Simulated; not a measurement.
**How much do the gradients of Na2TiSi4O11 depend on the method?**

Cell: an entry of the Crystallography Open Database (COD), ions relaxed with PBE at fixed cell.

Space group I4/m (No. 87); a = 10.7269, c = 7.9476 Å.

```csv
site,Wyckoff,site symmetry,x,y,z
Na,8h,m..,0.1832,0.8680,0.5000
Ti,4e,4..,0.0000,0.0000,0.7592
Si,16i,1,0.0142,0.6915,0.8096
O15,2a,4/m..,0.0000,0.0000,0.0000
O16,2b,4/m..,0.0000,0.0000,0.5000
O17,8h,m..,0.4566,0.1950,0.5000
O21,16i,1,0.0566,0.8236,0.7365
O29,16i,1,0.1344,0.5957,0.8130
```

One atom of each set is listed; the run and its k-mesh use a cell of 36 atoms with edges of 8.56, 8.56, 8.56 Å.

First run. Method: Kohn–Sham DFT, PBE, plane waves and PAW, scalar-relativistic, 420 eV cutoff, Γ-centred 4×4×4 k-points, Fermi–Dirac smearing 0.02 eV.

```json
{"site": "Na", "V_zz (10²¹ V/m²)": "1.27", "η": "0.14"}
{"site": "Ti", "V_zz (10²¹ V/m²)": "-3.27", "η": "0.00"}
{"site": "Si", "V_zz (10²¹ V/m²)": "-2.76", "η": "0.31"}
{"site": "O15", "V_zz (10²¹ V/m²)": "1.01", "η": "0.00"}
{"site": "O16", "V_zz (10²¹ V/m²)": "3.85", "η": "0.00"}
{"site": "O17", "V_zz (10²¹ V/m²)": "8.46", "η": "0.46"}
{"site": "O21", "V_zz (10²¹ V/m²)": "5.66", "η": "0.25"}
{"site": "O29", "V_zz (10²¹ V/m²)": "8.63", "η": "0.41"}
```

Second run. The same atoms and settings, except that the functional is r2SCAN and the cutoff is 500 eV.

**Question.** Given the first result, estimate the second.

**Answer.** 

```tsv
site	V_zz	η	change of V_zz
Na	1.32	0.17	+0.05
Ti	-3.17	0.00	+0.10
Si	-2.79	0.29	-0.03
O15	1.37	0.00	+0.36
O16	4.34	0.00	+0.49
O17	8.33	0.47	-0.13
O21	5.57	0.25	-0.09
O29	8.55	0.40	-0.08
```

The largest change of V_zz is on O16, from 3.85 to 4.34. In per cent, |V_zz| changes by +4 on Na, -3 on Ti, +1 on Si, -2 to +35 on O (all sites that start above 0.5).

For the second run: At this cell the principal stresses reach 5 GPa in size with r2SCAN, which can matter for small gradients. The largest force is 0.3 eV/Å, so the atoms aren't at the calculated equilibrium and relaxing them would move these values.

Of two timed runs behind this (inputs of 36 atoms), the shorter took 1.8 min of wall time and the longer 5.2 min, on one thread of Intel Xeon 6975P-C (Granite Rapids). Launch command: `dft run input.yaml --threads 1 --pin off --max-ram 3072MiB --backend cpu --events-out ev --progress --plain --runs-dir out`. The hosts were shared, so the times are rough. The program was a development build.
